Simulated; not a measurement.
# CrTe2 (P-3m1): reference runs

Aim: a first look at CrTe2 with PBE, on the cell as given and on a disturbed one.

All numbers are computed with an electronic-structure code; they aren't measurements. Logs are shortened: lines on timing, memory, paths and dates and some standing lists are left out, and cuts for length are marked.

## 1. The crystal as given

The structure is trigonal, space group P-3m1 (No. 164). Conventional cell: a = 3.863 Å, b = 3.863 Å, c = 6.200 Å, α = 90.00°, β = 90.00°, γ = 120.00°. Te (site symmetry 3m) has 3 Cr at 2.71 Å as nearest neighbours. Around Cr (site symmetry -3m) lie 6 Te at 2.71 Å.

The cell is a database's computed one.

## 2. Single point, PBE, collinear spin, ferromagnetic start

The input, input.yaml:

```yaml
crystal:
  lattice:
    - [3.8632595901, 0.0, 0.0]
    - [-1.9316297951, 3.3456809465, 0.0]
    - [0.0, 0.0, 6.1995532122]
  atoms:
    - { symbol: Te, position: [0.6666666667, 0.3333333333, 0.74787547] }
    - { symbol: Te, position: [0.3333333333, 0.6666666667, 0.25212453] }
    - { symbol: Cr, position: [0.0, 0.0, 0.5], spin: 3.0 }
hamiltonian:
  xc: pbe
  pseudopotentials: { kind: paw }
magnetization:
  spin_polarized: true
kpoints:
  mp_grid: { grid: [8, 8, 5] }
scf:
  occupations: { method: fermi_dirac, width: 0.05 }
output:
  forces: true
  stress: true
  eigenvalues: true
  write_density: true
  write_potential: true
  elf: true
  volumetric_format: npy
```

Potentials or basis: built-in PAW.

Run with:

```
$ dft run input.yaml --threads 2 --pin off --max-ram 5120MiB --backend cpu --events-out ev --progress --plain --runs-dir out
```

Standard output:

```text
Warning: RAYON_NUM_THREADS=2 ignored (pool sized by the plan → 2); use --threads N
Engine: dft, aarch64-unknown-linux-gnu
Pseudopotentials: kind: paw
Pseudopotential: Te, paw, valence charge 16, recommended cutoff 420 eV (normal), Te.paw
Pseudopotential: Cr, paw, valence charge 14, recommended cutoff 420 eV (normal), Cr.paw
Functional definition: PBE
  parameter kappa = 0.804
  parameter beta = 0.06672455060314922
  exchange = pbe_x(kappa = kappa, mu = beta*pi^2/3)
  correlation = pbe_c(beta = beta)
Crystal: 3 atoms, lattice volume = 80.131 Å³
Basis set: ecut = 420 eV, 1557 PW (Γ), exchange–correlation on 54×54×90 points (8 copies of the dense FFT grid, shifted against one another)
Bands: 30, of which v1, the nominal top of the filled ones, is band 23 counted from 1 (22 counted from 0)
Symmetry: 12 space group operations
Space group: P-3m1 (ITA 164), of the structure as read, at distance tolerance 4.3e-5 Å
Magnetic group: BNS 164.85 (UNI 1315), of the structure as read, at distance tolerance 4.3e-5 Å
k-points: 40 of 320
Non-local potential: Te, projectors of the file, l = 0: 2, l = 1: 2, l = 2: 2, l = 3: 2
Non-local potential: Cr, projectors of the file, l = 0: 3, l = 1: 2, l = 2: 3, l = 3: 1
PAW form: soft (Blöchl's): semilocal exchange-correlation on the pseudo side does not see the compensation charge
PAW one-centre angular grid: Te, 590 points (default); XC on 64 Gauss nodes
PAW one-centre angular grid: Cr, 590 points (default); XC on 64 Gauss nodes
Initial density: superposition of atomic densities (chi_scale 0.1, normalization cell)
Starting moments: Σ|m| = 3 μB on 1 of 3 sites
Initial wavefunctions: pseudopotential atomic-orbital guess
Functional: x = pbe(κ = 0.804, μ = 0.2195149727645171), c = pbe(β = 0.06672455060314922)
SCF iter   1: F=—  HF=-17338.810505 eV  |F-HF|=—  |Δ(HF+E_count)|=         —  Δρ=4.58e-2 (↑4.58e-2 ↓2.83e-2)  dr2=4.33e0  dr2_m=1.53e-1  M=2.270 μB ∫|m|=2.868 μB  β_m=0.30  ethr=3.10e-3  ⟨swp⟩=6.7  Hψ=10478  notcnv=0
Mixer restart at iter 1: flushing history
preconditioner: auto → Kerker (q_TF=auto, 2.487 Å⁻¹)  [metal: Δε(μ)=0.045 eV  Ē_g=7.995 eV  σ=0.050 eV  W_gap=0.22  n_scr=22 (ndim 8)  ℏωp=17.6 eV  f_vac=0.011  D(μ)=2.41/eV (n_scr^D=22)]
spin=Collinear: Kerker preconditioning applied to the charge; magnetization (m = ρ↑ − ρ↓) channel mixes plain (no charge-response kernel on spin).
SCF iter   2: F=—  HF=-17338.363158 eV  |F-HF|=—  |Δ(HF+E_count)|=   4.47e-1  Δρ=2.01e-2 (↑1.40e-2 ↓2.01e-2)  dr2=7.84e-1  dr2_m=7.25e-2  M=2.477 μB ∫|m|=3.149 μB  β_m=0.38  ethr=3.10e-3  ⟨swp⟩=2.9  Hψ=5383  notcnv=0  defer=136
SCF iter   3: F=—  HF=-17338.246016 eV  |F-HF|=—  |Δ(HF+E_count)|=   1.17e-1  Δρ=1.18e-2 (↑1.18e-2 ↓1.16e-2)  dr2=1.69e-1  dr2_m=7.01e-2  M=2.538 μB ∫|m|=3.322 μB  β_m=0.69  ethr=1.71e-3  ⟨swp⟩=2.0  Hψ=3244  notcnv=0  defer=135
SCF iter   4: F=—  HF=-17338.233253 eV  |F-HF|=—  |Δ(HF+E_count)|=         —  Δρ=5.20e-3 (↑5.20e-3 ↓1.56e-3)  dr2=6.05e-2  dr2_m=5.51e-3  M=2.537 μB ∫|m|=3.453 μB  β_m=0.69  ethr=3.66e-4  ⟨swp⟩=2.2  Hψ=4084  notcnv=0  defer=135
Mixer restart at iter 4: flushing history
SCF iter   5: F=—  HF=-17338.229637 eV  |F-HF|=—  |Δ(HF+E_count)|=   3.62e-3  Δρ=1.54e-3 (↑1.54e-3 ↓1.06e-3)  dr2=1.69e-2  dr2_m=1.32e-4  M=2.524 μB ∫|m|=3.433 μB  β_m=0.68  ethr=1.32e-4  ⟨swp⟩=2.2  Hψ=3270  notcnv=0  defer=135
SCF iter   6: F=—  HF=-17338.227866 eV  |F-HF|=—  |Δ(HF+E_count)|=   1.77e-3  Δρ=1.21e-3 (↑1.21e-3 ↓6.19e-4)  dr2=1.03e-2  dr2_m=1.96e-4  M=2.529 μB ∫|m|=3.448 μB  β_m=0.72  ethr=3.66e-5  ⟨swp⟩=2.0  Hψ=3890  notcnv=0  defer=139
SCF iter   7: F=—  HF=-17338.226392 eV  |F-HF|=—  |Δ(HF+E_count)|=   1.47e-3  Δρ=1.21e-3 (↑1.21e-3 ↓4.17e-4)  dr2=2.33e-3  dr2_m=1.58e-4  M=2.519 μB ∫|m|=3.441 μB  β_m=0.86  ethr=2.25e-5  ⟨swp⟩=2.0  Hψ=3188  notcnv=0  defer=141
SCF iter   8: F=—  HF=-17338.226817 eV  |F-HF|=—  |Δ(HF+E_count)|=   4.25e-4  Δρ=1.90e-4 (↑1.90e-4 ↓1.25e-4)  dr2=1.45e-4  dr2_m=3.41e-6  M=2.521 μB ∫|m|=3.446 μB  β_m=0.93  ethr=5.07e-6  ⟨swp⟩=2.0  Hψ=3892  notcnv=0  defer=141
SCF iter   9: F=—  HF=-17338.226868 eV  |F-HF|=—  |Δ(HF+E_count)|=   5.07e-5  Δρ=1.59e-4 (↑1.59e-4 ↓6.97e-5)  dr2=7.48e-5  dr2_m=1.90e-6  M=2.522 μB ∫|m|=3.447 μB  β_m=0.97  ethr=3.15e-7  ⟨swp⟩=2.0  Hψ=3043  notcnv=0  defer=141
SCF iter  10: F=—  HF=-17338.226882 eV  |F-HF|=—  |Δ(HF+E_count)|=   1.41e-5  Δρ=2.07e-5 (↑1.67e-5 ↓2.07e-5)  dr2=2.00e-6  dr2_m=1.78e-8  M=2.521 μB ∫|m|=3.446 μB  β_m=0.98  ethr=1.63e-7  ⟨swp⟩=2.0  Hψ=2934  notcnv=0  defer=141
SCF iter  11: F=—  HF=-17338.226884 eV  |F-HF|=—  |Δ(HF+E_count)|=   1.54e-6  Δρ=8.00e-6 (↑8.00e-6 ↓6.89e-6)  dr2=2.82e-7  dr2_m=3.43e-9  M=2.521 μB ∫|m|=3.446 μB  β_m=0.99  ethr=4.35e-9  ⟨swp⟩=2.7  Hψ=3919  notcnv=0  defer=141
SCF iter  12: F=-17338.226884 eV  HF=-17338.226884 eV  |F-HF|=2.37e-8  |Δ(HF+E_count)|=   2.23e-7  Δρ=3.39e-6 (↑3.39e-6 ↓3.34e-6)  dr2=5.87e-8  dr2_m=1.29e-10  M=2.521 μB ∫|m|=3.446 μB  ethr=2.17e-10  ⟨swp⟩=12.4  Hψ=16183  notcnv=0
SCF 1 converged in 12 iterations: F = -17338.226884 eV  dr2 = 5.87e-8
SCF converged after 12 iterations
Magnetization: 2.5211 μB (24.2605 up, 21.7395 down)
Absolute magnetization: 3.4498 μB (∫|ρ↑−ρ↓|, with the PAW one-centre terms)
Spin contamination: 0.2549 ħ² per cell (⟨S²⟩ above its minimum at these occupations)
Per-site moments (μB) at R_I (Å): [(-0.1406371110636971, 1.1172906906691162), (-0.14063711106369667, 1.1172906906691162), (2.736586734930803, 1.1172906906691162)]
Free energy (F): -17338.226884 eV
Harris-Foulkes:  -17338.226884 eV  (|F-HF|=2.37e-8)
Internal energy: -17338.212964 eV  (E = F + TS)
E sigma→0 (E₀):  -17338.219924 eV
Entropy (-TS):   -0.013920 eV (-4.640 meV/atom)
Fermi energy:    9.719328 eV
--- Per-component energies (eV) ---
  E_band       = -750.300013
  E_kinetic    = 702.246807
  E_local      = -4507.903891  (includes V_loc(G=0)·N_el)
  E_nonlocal   = -537.556977
  E_hartree    = 2490.733887
  E_xc         = -386.647399
  E_vxc        = -384.254020  (∫ρ·V_xc dr)
  E_paw        = -10523.174260  (= ΣΔE_a)
  E_vpaw       = -1004.313252  (= ΣTr[D̂ρ^β])
  E_aug_tail   = -0.000036  (compensation charges beyond the density's cutoff)
  E_ewald      = -4575.911095
  E_smearing   = -0.013920  (= −TS)
  E_closure    = 0.000000  (closes the sum)
  Σ components = -17338.226884   (vs F -17338.226884, Δ=0.00e0)
--- Forces (eV/Å), atoms counted from 1 ---
  atom   1  Te     0.00000000     0.00000000    -0.04343107
  atom   2  Te    -0.00000000    -0.00000000     0.04343107
  atom   3  Cr     0.00000000     0.00000000     0.00000000
  max |Σ_I F_I| component: 2.63e-31 eV/Å
--- Stress (GPa, compression-positive) ---
       -0.689208       0.000000       0.000000
        0.000000      -0.689208       0.000000
        0.000000      -0.000000      -0.338374
  P = ⅓ Tr σ = -0.5723 GPa (-5.723 kbar)
--- Band table (eV; the first three rows and the last of 80) ---
  k-point 0 ↑: bands = ["-62.6831", "-34.0502", "-34.0502", "-34.0489", "-26.6898", "-26.6898", "-26.6859", "-26.6859", "-26.6776", "-26.6776", "-26.6722", "-26.6722", "-26.6721", "-26.6699", "-2.5113", "-0.6737", "4.7497", "7.3148", "7.3148", "8.5783", "8.5783", "8.8211", "10.7598", "10.7598", "11.0887", "12.2099", "12.2099", "14.5835", "15.6926", "16.9809"]
  k-point 1 ↑: bands = ["-62.6831", "-34.0502", "-34.0502", "-34.0489", "-26.6893", "-26.6893", "-26.6863", "-26.6863", "-26.6775", "-26.6775", "-26.6725", "-26.6725", "-26.6719", "-26.6701", "-2.4084", "-0.8974", "5.1960", "7.3296", "7.3296", "8.5755", "8.5755", "8.7325", "10.3937", "10.6550", "10.6550", "12.3498", "12.3498", "14.6974", "16.2340", "16.8517"]
  k-point 2 ↑: bands = ["-62.6831", "-34.0502", "-34.0502", "-34.0489", "-26.6883", "-26.6883", "-26.6870", "-26.6870", "-26.6772", "-26.6772", "-26.6729", "-26.6729", "-26.6715", "-26.6706", "-2.1602", "-1.3195", "6.1976", "7.3544", "7.3544", "8.1912", "8.5711", "8.5711", "9.5538", "10.5095", "10.5095", "12.5584", "12.5584", "14.9450", "16.5438", "16.6489"]
  k-point 39 ↓: bands = ["-59.8512", "-31.2847", "-31.2558", "-31.2541", "-26.7214", "-26.7199", "-26.7180", "-26.7170", "-26.7099", "-26.7080", "-26.7080", "-26.7059", "-26.6970", "-26.6967", "-0.6637", "-0.6046", "5.4997", "5.8146", "6.4966", "7.1587", "8.5108", "8.6847", "11.4150", "11.7726", "11.8384", "12.5521", "13.0507", "15.6403", "16.2893", "16.6869"]
```

It took 9.8 s on 2 threads of Arm Neoverse V1, shared host; peak memory 0.47 GiB.

What came out:

| Quantity | Value |
| --- | --- |
| Free energy | -17338.2269 eV |
| Pressure | -0.6 GPa |
| Largest force | 0.043 eV/Å |
| Band gap on the k mesh | none (metal or under the smearing width) |
| Net moment | 2.52 μB per cell |
| Absolute moment | 3.45 μB per cell |
| Site moments | Te -0.14; Cr +2.74 μB |

Forces on the atoms (eV/Å):
```
Te   0.000  0.000 -0.043
Te   0.000  0.000  0.043
Cr   0.000  0.000  0.000
```

Caveat: this functional lacks dispersion, which binds the layers, so the pressure and a relaxed spacing across them are unreliable; a cell with one magnetic atom can't hold antiferromagnetic order, which such compounds often take. The run has no spin-orbit coupling, so splittings on Te are missing.

## 3. Single point, PBE, collinear spin, ferromagnetic start (atoms moved at random, drawn with an rms of 0.05 Å)

The input, input.yaml:

```yaml
crystal:
  lattice:
    - [3.8632595901, 0.0, 0.0]
    - [-1.9316297951, 3.3456809465, 0.0]
    - [0.0, 0.0, 6.1995532122]
  atoms:
    - { symbol: Te, position: [0.678036, 0.341214, 0.739293] }
    - { symbol: Te, position: [0.337873, 0.662589, 0.251758] }
    - { symbol: Cr, position: [0.018319, 0.021309, 0.501863], spin: 3.0 }
hamiltonian:
  xc: pbe
  pseudopotentials: { kind: paw }
magnetization:
  spin_polarized: true
kpoints:
  mp_grid: { grid: [8, 8, 5] }
scf:
  occupations: { method: fermi_dirac, width: 0.05 }
output:
  forces: true
  stress: true
  eigenvalues: true
```

Potentials or basis: built-in PAW.

Run with:

```
$ dft run input.yaml --threads 2 --pin off --max-ram 5120MiB --backend cpu --events-out ev --progress --plain --runs-dir out
```

Standard output:

```text
Warning: RAYON_NUM_THREADS=2 ignored (pool sized by the plan → 2); use --threads N
[... 7 set-up lines as earlier in the session ...]
[... 66 lines left out ...]
  atom   2  Te     0.01206938     0.29752356    -0.03045633
  atom   3  Cr    -0.01309346    -0.42065835    -0.28592036
  max |Σ_I F_I| component: 3.34e-6 eV/Å
--- Stress (GPa, compression-positive) ---
       -0.104925      -0.016986      -0.032269
       -0.016986       0.296587      -0.536915
       -0.032269      -0.536915       0.695783
  P = ⅓ Tr σ = 0.2958 GPa (2.958 kbar)
--- Band table (eV; the first three rows and the last of 324) ---
  k-point 0 ↑: bands = ["-62.6732", "-34.0457", "-34.0452", "-34.0388", "-26.7030", "-26.7002", "-26.6960", "-26.6916", "-26.6895", "-26.6876", "-26.6845", "-26.6798", "-26.6772", "-26.6733", "-2.5620", "-0.6888", "4.7597", "7.2329", "7.2347", "8.5428", "8.5587", "8.8427", "10.7116", "10.7851", "11.0779", "12.2317", "12.3056", "14.5688", "15.7237", "16.9006"]
  k-point 1 ↑: bands = ["-62.6732", "-34.0457", "-34.0452", "-34.0388", "-26.7028", "-26.6998", "-26.6962", "-26.6917", "-26.6897", "-26.6875", "-26.6843", "-26.6800", "-26.6773", "-26.6733", "-2.4653", "-0.9025", "5.1951", "7.2463", "7.2474", "8.5394", "8.5558", "8.7581", "10.4041", "10.6295", "10.6824", "12.3662", "12.4178", "14.6735", "16.2394", "16.7862"]
  k-point 2 ↑: bands = ["-62.6732", "-34.0457", "-34.0452", "-34.0388", "-26.7026", "-26.6988", "-26.6968", "-26.6919", "-26.6899", "-26.6872", "-26.6840", "-26.6806", "-26.6774", "-26.6734", "-2.2429", "-1.2944", "6.1596", "7.2586", "7.2713", "8.2576", "8.5352", "8.5512", "9.5768", "10.5098", "10.5394", "12.5663", "12.5982", "14.9052", "16.4991", "16.6076"]
  k-point 161 ↓: bands = ["-59.8634", "-31.2924", "-31.2764", "-31.2714", "-26.7333", "-26.7302", "-26.7275", "-26.7221", "-26.7214", "-26.7172", "-26.7124", "-26.7099", "-26.7074", "-26.6994", "-0.8533", "-0.7301", "4.8797", "5.5010", "7.9742", "8.0187", "8.6790", "8.9878", "10.7397", "11.6642", "11.8210", "12.8093", "13.2722", "14.3351", "15.0138", "15.8841"]
```

It took 59 s on 2 threads of Arm Neoverse V1, shared host; peak memory 0.77 GiB.

Results:

```
Free energy            : -17338.2030 eV
Pressure               : 0.3 GPa
Largest force          : 0.509 eV/Å
Band gap on the k mesh : none (metal or under the smearing width)
Net moment             : 2.52 μB per cell
Absolute moment        : 3.41 μB per cell
Site moments           : Te -0.13; Cr +2.69 μB
```

Forces in eV/Å, atoms in the order of the input:
```
Te   0.001  0.123  0.316
Te   0.012  0.298 -0.030
Cr  -0.013 -0.421 -0.286
```

Caveat: a cell with one magnetic atom can't hold antiferromagnetic order, which such compounds often take. The run has no spin-orbit coupling, so splittings on Te are missing.
